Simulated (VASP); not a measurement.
Input of a VASP 6.6.1 run:

File INCAR:

```
SYSTEM = GeS2
PREC     = Accurate       ! precision mode
ENCUT    = 520            ! plane-wave cutoff, eV
EDIFF    = 1E-7           ! SCF threshold, eV
ISMEAR   = -1             ! smearing method
SIGMA    = 0.05           ! smearing width, eV
LREAL    = .False.        ! projectors in reciprocal space
LASPH    = .True.         ! aspherical terms in the spheres
NELM     = 80             ! most SCF steps
ALGO     = Normal         ! electronic algorithm
ISIF     = 2              ! what is computed and relaxed
LWAVE    = .False.        ! write WAVECAR
LCHARG   = .True.         ! write CHGCAR
GGA      = PE             ! functional
LELF     = .True.         ! ELF
LVHAR    = .True.       
NBANDS   = 35             ! bands
```

Contents of KPOINTS:

```
regular mesh
0
Gamma
  8 8 3
  0 0 0
```

Contents of POSCAR:

```
GeS2
1.0
    3.4873495500      0.0000000000      0.0000000000
    0.0000000000      3.4873495500      0.0000000000
    0.0000000000      0.0000000000     11.3804262100
Ge S
2 4
Direct
    0.5000000000      0.5000000000      0.0000000000
    0.0000000000      0.0000000000      0.5000000000
    0.5000000000      0.0000000000      0.1234563400
    0.5000000000      0.0000000000      0.6234563400
    0.0000000000      0.5000000000      0.3765436600
    0.0000000000      0.5000000000      0.8765436600
```

Potentials or basis: VASP PAW PBE potentials, release 64 (Ge_d, S).

Command:

```sh
$ cat potpaw_PBE.64/Ge_d/POTCAR potpaw_PBE.64/S/POTCAR > POTCAR
$ mpirun -np 1 vasp_std > vasp.out
```

**Question.** What does it give for the pressure?

**Answer.** 2.2 GPa.

**Question.** What does it give for the band gap on the k mesh?

**Answer.** 1.17 eV, indirect (least direct gap 1.41 eV).

**Question.** Predict the largest force.

**Answer.** 0.271 eV/Å.

Stress tensor (GPa, compression positive):
```
1.99 0.00 0.00
0.00 1.99 0.00
0.00 0.00 2.76
```

Caveat: an odd mesh through Γ misses points on the zone boundary, where band edges often lie; this functional lacks dispersion, which binds the layers, so the pressure and a relaxed spacing across them are unreliable.

The PBE single point behind this (6 atoms in its input) took 2.3 min of wall time on one MPI rank of Intel Xeon Platinum 8488C (Sapphire Rapids). The host was shared with other jobs.
